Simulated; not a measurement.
Deforming ScCu

```
Sc Cu
1.0
     3.25600    0.00000    0.00000
     0.00000    3.25600    0.00000
     0.00000    0.00000    3.25600
Sc Cu
1 1
Direct
  0.50000 0.50000 0.50000
  0.00000 0.00000 0.00000
```

Atom numbers follow the list: Sc1, Cu2.

Conventional cell: a = 3.256 Å, b = 3.256 Å, c = 3.256 Å, α = 90.00°, β = 90.00°, γ = 90.00°. Sc (atom 1) has 8 Cu at 2.82 Å as nearest neighbours. Cu (atom 2) has 8 Sc at 2.82 Å as nearest neighbours.

The cell is COD entry 1523972, as deposited and not checked against the literature; nothing was relaxed.

All numbers below come from DFT, PBE, all-electron PAW with datasets made for the crystal, scalar-relativistic.

Numerical set-up: a Γ-centred 11×11×11 k mesh, Fermi–Dirac smearing of 0.05 eV, cutoff 240 eV (chosen by the program for this cell), no spin polarisation.

The unchanged cell is at 0.19 GPa.

In a metal, stresses and small energies carry noise from the k mesh.

x, y and z are the Cartesian axes of the cell as listed; fractional coordinates follow a strain, and an engineering shear is twice the off-diagonal strain component.

With xy engineering shear strain of -2 %: energy change +1 meV/atom; stress change (xx, yy, zz, yz, xz, xy) 0.02, 0.02, 0.06, 0.00, 0.00, 0.95 GPa, compression positive.

With z strained by +1 % at fixed volume: energy change under 1 meV/atom; stress change (xx, yy, zz, yz, xz, xy) 0.21, 0.21, -0.42, 0.00, 0.00, 0.00 GPa, compression positive.

With atom 1 (Sc) moved by (0.0000, 0.0000, 0.0300) Å: energy change under 1 meV/atom; stress change (xx, yy, zz, yz, xz, xy) 0.03, 0.03, 0.02, 0.00, 0.00, 0.00 GPa, compression positive; change of the force on Sc1 (0.000, 0.000, -0.100) eV/Å.

**Question.** What force constant does this one finite step give for Sc1 along its displacement (all its periodic images move with it)?

**Answer.** k = −ΔF·u/|u|² = 3.32 eV/Å², so the force pulls the atom back.

Run times: 4 timed runs behind this (inputs of 2 atoms) took 13 to 30 s of wall time each, on one thread of AMD EPYC 7R43 (Zen 3), where recorded. Launch command of the longest: `dft run input.yaml --threads 1 --pin off --max-ram 2048MiB --backend cpu --events-out ev --progress --plain --runs-dir out`. Some hosts were shared, so the times are rough. The program was a development build.
